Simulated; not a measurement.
## NaBS2O8: which input changes reach the field gradients?

Cell: a Materials Project structure (computed, not necessarily an observed phase), taken as it stands.

Space group P2/c (No. 13); a = 5.5528, b = 7.6875, c = 7.8860 Å, β = 108.67°.

```csv
site,Wyckoff,site symmetry,x,y,z
Na,2f,2,0.5000,0.5670,0.7500
B,2e,2,0.0000,0.9581,0.2500
S,4g,1,0.1298,0.2232,0.4962
O9,4g,1,0.8732,0.2850,0.4176
O13,4g,1,0.1788,0.0609,0.3940
O17,4g,1,0.1736,0.1538,0.6877
O21,4g,1,0.3349,0.3434,0.5107
```

One atom of each set is listed.

Reference run. Level of theory: DFT, PBE, plane waves and PAW, scalar-relativistic, 420 eV cutoff, Γ-centred 5×3×4 k-points, Fermi–Dirac smearing 0.02 eV.

It gives V_zz (10²¹ V/m²) O13 16.08 (η 0.36), S -5.80 (η 0.64), Na -0.69 (η 0.15), among others. Each of these runs changes the input as listed (caps on SCF iterations aside):

A. scf.initial_density.chi_scale: not typed → 0.1
B. total_charge: not typed → 0.5

(1) How does each run end, and how far do the gradients move?

## Answers

(1) 

```tsv
run	O13 V_zz (η)	S V_zz (η)	Na V_zz (η)	largest change of a gradient tensor, all atoms	note
A	16.08 (0.36)	-5.80 (0.64)	-0.69 (0.15)	0.00	converged
B	15.66 (0.29)	-5.86 (0.63)	-0.66 (0.15)	1.12	converged; cell charge +0.5 on a uniform background
```

Run B moves them most, on O21 (V_zz from 12.91 to 12.43). Run B holds a charge that the system can't hold, so its numbers aren't properties of the crystal.

On the reference run: The largest force is 0.3 eV/Å, so the atoms aren't at the calculated equilibrium and relaxing them would move these values.

Time and hardware: 3 timed runs behind this (inputs of 24 atoms) took 46 to 57 s of wall time each, on one thread of Intel Xeon Platinum 8375C (Ice Lake). Launch command: `dft run input.yaml --threads 1 --pin off --max-ram 2560MiB --backend cpu --events-out ev --progress --plain --runs-dir out`. The hosts were shared, and the program was a development build.
